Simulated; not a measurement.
¹⁷O NMR of the central transition in Ba4Ta2O9

Cell: a computed structure from the Materials Project (it need not be an observed phase), taken as it stands.

```cif
data_structure
_symmetry_space_group_name_H-M 'P 1'
_symmetry_Int_Tables_number 1
_cell_length_a 6.2648
_cell_length_b 6.2648
_cell_length_c 15.9312
_cell_angle_alpha 90.000
_cell_angle_beta 90.000
_cell_angle_gamma 120.000
_cell_volume 541.50
loop_
_atom_site_label
_atom_site_type_symbol
_atom_site_fract_x
_atom_site_fract_y
_atom_site_fract_z
_atom_site_occupancy
Ba1 Ba 0.33333 0.66667 0.53217 1
Ba2 Ba 0.33333 0.66667 0.79472 1
Ba3 Ba 0.33333 0.66667 0.29472 1
Ba4 Ba 0.33333 0.66667 0.03217 1
Ba5 Ba 0.66667 0.33333 0.70528 1
Ba6 Ba 0.66667 0.33333 0.20528 1
Ba7 Ba 0.66667 0.33333 0.96783 1
Ba8 Ba 0.66667 0.33333 0.46783 1
Ta9 Ta 0.00000 0.00000 0.65254 1
Ta10 Ta 0.00000 0.00000 0.84746 1
Ta11 Ta 0.00000 0.00000 0.15254 1
Ta12 Ta 0.00000 0.00000 0.34746 1
O13 O 0.00000 0.76495 0.25000 1
O14 O 0.03634 0.74230 0.90246 1
O15 O 0.25771 0.96366 0.40246 1
O16 O 0.03634 0.29404 0.40246 1
O17 O 0.00000 0.23505 0.75000 1
O18 O 0.23505 0.23505 0.25000 1
O19 O 0.25771 0.29404 0.90246 1
O20 O 0.70596 0.96366 0.90246 1
O21 O 0.29404 0.25771 0.59754 1
O22 O 0.23505 0.00000 0.75000 1
O23 O 0.70596 0.74230 0.40246 1
O24 O 0.29404 0.03634 0.09754 1
O25 O 0.74230 0.70596 0.09754 1
O26 O 0.76495 0.76495 0.75000 1
O27 O 0.96366 0.70596 0.59754 1
O28 O 0.74230 0.03634 0.59754 1
O29 O 0.76495 0.00000 0.25000 1
O30 O 0.96366 0.25771 0.09754 1
```

Sites (sets of like atoms) are named by element and the number of their first atom in this list.

Method: Kohn–Sham DFT, r2SCAN, plane waves and PAW, scalar-relativistic, 500 eV cutoff, Γ-centred 4×4×2 k-points, Fermi–Dirac smearing 0.02 eV.

¹⁷O has I = 5/2 and Q = -25.58 mb (Pyykkö 2018); at 7.05 T its Larmor frequency is ν₀ = 40.7 MHz. Only the quadrupole interaction is simulated: positions count from each site's isotropic chemical shift, and J coupling is left out, as are shift anisotropy and dipolar coupling, which fast spinning averages.

The O sites: O13 (atoms 13, 17, 18, 22, 26, 29; 2 Ta at 2.14 Å, 2 Ba at 2.56 Å); O14 (atoms 14, 15, 16, 19, 20, 21, …; 1 Ta at 1.95 Å; also 3 Ba at 2.66–2.97 Å).

Fitted components of the simulated spectrum:

```tsv
component	|C_Q| (MHz)	η
A	1.04	0.49
B	2.43	0.51
```

Task: Which site most likely gives which component?

Result: By the calculation, A is O14, B is O13. Like point charges on the first shell alone (each adding as 1/d³) would put O14 above O13: the kind of neighbour, the covalent part of each bond and the atoms beyond the first shell count as well.

The largest force is 0.5 eV/Å, so the atoms aren't at the calculated equilibrium and relaxing them would move these values. Without spin–orbit coupling the gradients at and beside Ta can be off by some per cent, at some sites by more.

The run took 2 min of wall time (2 min of CPU time) and 2.1 GiB at its peak, on 1 thread of Arm Neoverse V2 (aarch64; 8 cores open to the job, memory cap 2.5 GiB, no GPU), a shared host with a load of 0.7 a core.
